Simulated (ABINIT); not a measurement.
Crystal: AlPt.

```xyz
2
Lattice="3.0915 0.0000 0.0000 0.0000 3.0915 0.0000 0.0000 0.0000 3.0915" Properties=species:S:1:pos:R:3 pbc="T T T"
Pt    1.5458    1.5458    1.5458
Al    0.0000    0.0000    0.0000
```

Measurements of this composition are mostly on another form, of space group No. 198.

Base run:

| Quantity | Value |
| --- | --- |
| Program | ABINIT 10.8.3 (patched build) |
| Functional | PW91 |
| Potentials or basis | JTH PAW PBE v2.0 |
| Cutoff | 517 eV |
| k mesh | 9 × 9 × 9 |
| Occupations | fermi-dirac, width 0.05 eV |
| Spin | no spin polarisation |

Its results: band gap on the k mesh none (metal or under the smearing width); pressure -0.3 GPa.

Q: The run is repeated on the same cell with these changes: functional from PW91 to revPBE. What comes out?

A: Band gap on the k mesh none (metal or under the smearing width); pressure 1.4 GPa.

revPBE binds less tightly than PW91, so the same cell stands under more pressure.

Caveats: the PAW data sets were made with another functional, which shifts forces and pressure a little.

Wall times with 2 atoms in the input: revPBE single point, 9.7 s; PW91 single point, 13 s. They ran on one thread of Intel Xeon 6975P-C (Granite Rapids). Launch command: `abinit run.abi > log 2>&1`. The times give a sense of scale, and aren't a controlled comparison. The hosts were shared, so the times are rough.
